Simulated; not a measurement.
A plane-wave DFT run (scalar-relativistic PAW potentials unless the input names others): input and command.

```yaml
crystal:
  lattice:
    - [3.4528284053, 0.0, 0.0]
    - [-1.7264142027, 2.9902371139, 0.0]
    - [0.0, 0.0, 10.6977481583]
  atoms:
    - { symbol: Zr, position: [0.6666666667, 0.3333333333, 0.6157532731] }
    - { symbol: Zr, position: [0.3333333333, 0.6666666667, 0.3842467269] }
    - { symbol: Br, position: [0.6666666667, 0.3333333333, 0.2027417981] }
    - { symbol: Br, position: [0.3333333333, 0.6666666667, 0.7972582019] }
basis:
  ecutwfc: 420
kpoints:
  mp_grid: { grid: [18, 18, 6] }
hamiltonian:
  xc: pbe
  pseudopotentials: { kind: nc }
scf:
  occupations: { method: gaussian, width: 0.1 }
  max_iter: 100
output:
  forces: true
  eigenvalues: true
  stress: true
magnetization:
  spin_polarized: true
  spin_orbit: true
```

```bash
dft run input.yaml --threads 1 --pin off --max-ram 2560MiB --backend cpu --events-out ev --progress --plain --runs-dir out
```

What is wrong with this input?

The program refuses it, because of spin-orbit coupling on scalar files and without noncollinear: true (magnetization: not typed → {"spin_polarized": true, "spin_orbit": true}; hamiltonian.pseudopotentials: not typed → {"kind": "nc"}). Without those keys it is accepted.

Abridged log:
```
Error: 2 input errors — fix all and re-run
  1. inconsistent input (magnetization.spin_orbit, magnetization.noncollinear): true requires noncollinear: true — spin–orbit coupling acts on 2-spinor wavefunctions; set both flags
  2. inconsistent input (magnetization.spin_orbit, hamiltonian.pseudopotentials.kind): true requires a fully-relativistic hamiltonian.pseudopotentials.kind (nc_fr or paw_fr), or kind: all_electron without datasets and paw, which then solves Dirac's equation on LAPW. paw_fr resolves this project's PAW files (source: dft) by j as it reads them
```